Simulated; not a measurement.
Crystal: SiO2.

```xyz
9
Lattice="5.0611 0.0000 0.0000 -2.5305 4.3830 0.0000 0.0000 0.0000 5.5405" Properties=species:S:1:pos:R:3 pbc="T T T"
Si    2.5305    0.0000    0.0000
Si    1.2653    2.1915    1.8468
Si   -1.2653    2.1915    3.6937
O     1.5838    0.9144    0.9234
O     3.4773    0.9144    4.6171
O     0.0000    1.8288    2.7703
O     0.9467    3.4686    0.9234
O    -0.9467    3.4686    4.6171
O     2.5305    2.5542    2.7703
```

The cell comes from a database or a generator and needn't be the stable form of this composition.

```yaml
Program: an electronic-structure code
Task: relaxation of cell and atoms
Functional: BLYP
Potentials_or_basis: built-in PAW
Cutoff: "420 eV (not typed: the program's choice for these potentials)"
k_mesh: 6 × 6 × 5
Occupations: fermi-dirac, width 0.05 eV
Spin: no spin polarisation
```

At the start: volume 13.66 Å³/atom.

Question: Where does the relaxation end?

Answer: It ends after 8 steps and the volume is 14.14 Å³/atom (+3.6 %); space group P6_222 (No. 180, to 0.05 Å).

The path:
```
step  energy change (eV)  largest force (eV/Å)  volume (Å³)
   1              0.0000                0.2372       122.90
   2             -0.0490                0.1278       124.93
   3             -0.0609                0.0197       127.03
   4             -0.0607                0.0127       127.10
   5             -0.0609                0.0000       127.06
   6             -0.0822                0.0005       127.06
   7             -0.0814                0.0001       127.30
   8             -0.0823                0.0001       127.30
```

Final structure:
```
Si O
1.0
     5.12142    0.00000    0.00000
    -2.56071    4.43528    0.00000
     0.00000    0.00000    5.60435
Si O
3 6
Direct
  0.50000 0.00000 0.00000
  0.50000 0.50000 0.33333
  0.00000 0.50000 0.66667
  0.41779 0.20890 0.16667
  0.79110 0.20890 0.83333
  0.20890 0.41779 0.50000
  0.58221 0.79110 0.16667
  0.20890 0.79110 0.83333
  0.79110 0.58221 0.50000
```

Caveat: the plane-wave basis is chosen anew once the cell has moved, so the energies of steps on either side of that aren't comparable; the pressure holds a Pulay correction of +0.7 GPa for the finite cutoff; the PAW data sets come from PBE, with cores solved anew for the run's functional, which leaves a small shift of forces and pressure.

Time and hardware: the BLYP cell relaxation behind this (9 atoms in its input) took 55 s of wall time on 4 threads of Intel Xeon at 2.5 GHz (Skylake/Cascade Lake), with a peak memory of 0.48 GiB. Command: `dft run input.yaml --threads 4 --pin off --max-ram 11264MiB --backend cpu --events-out ev --progress --plain --runs-dir out`. The host was shared, so the time is rough. The program was a development build.
